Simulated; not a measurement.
## YIn: moving In off its site

YIn, Pm-3m, a = 3.810 Å (as given, not relaxed at this level: -4.4 GPa). The structure is a COD entry; whether it is the stable form wasn't checked. The program: PBEsol, PAW, 420 eV, Γ-centred 12×12×12 mesh on 2 atoms, Gaussian smearing 0.15 eV; no spin polarisation.

```
Y In
1.0
     3.81000    0.00000    0.00000
     0.00000    3.81000    0.00000
     0.00000    0.00000    3.81000
Y In
1 1
Direct
  0.50000 0.50000 0.50000
  0.00000 0.00000 0.00000
```

Atom 2 (In) moves by x along the unit vector (-0.577, -0.577, -0.577), with its periodic images; all else is held. y is the free energy of the cell over the start, F the force along the path summed over the moved atoms. Symmetry makes y even in x.

```tsv
x (Å)	y (meV)	F (eV/Å)
-0.3000	?	?
-0.1500	26.8	0.36
0.0000	0.0	0.00
0.0375	1.6	-0.09
0.0750	6.6	-0.18
0.1125	14.9	-0.27
0.1875	42.3	-0.47
0.2250	61.8	-0.57
0.2625	85.4	-0.69
```

Fit y = c2 x² + c4 x⁴ to the energies of the other rows, give the force constant, and predict energy and force of the missing row.

Least squares on the rows shown. y = 1166 x² + 1061 x⁴. The force constant is 2 c2 = 2.33 eV/Å², for the cell as given, at -4.4 GPa (for all images moving together, not for a lone atom). With two atoms in a cubic cell this is the optical mode at Γ (in a metal it hangs on mesh and smearing): ω = 521.5 √(2 c2/μ) = 113 cm⁻¹ for μ = 50.11 u. The force −dy/dx at the missing row is 0.81 eV/Å (computed 0.82). At x = -0.3000 the fit asked for gives 113.5 meV. The run gave 113.6 meV, so the fit is 0.1 meV too low, a small miss on the scale of the series.

Run times: 7 of the runs behind this (PBEsol single point; inputs of 2 atoms) took 4 to 15 s of wall time each (median 15 s), on one thread of Arm Neoverse V1. Launch command: `dft run input.yaml --threads 1 --pin off --max-ram 2560MiB --backend cpu --events-out ev --progress --plain --runs-dir out`. The hosts were shared with other jobs. The program was a development build.
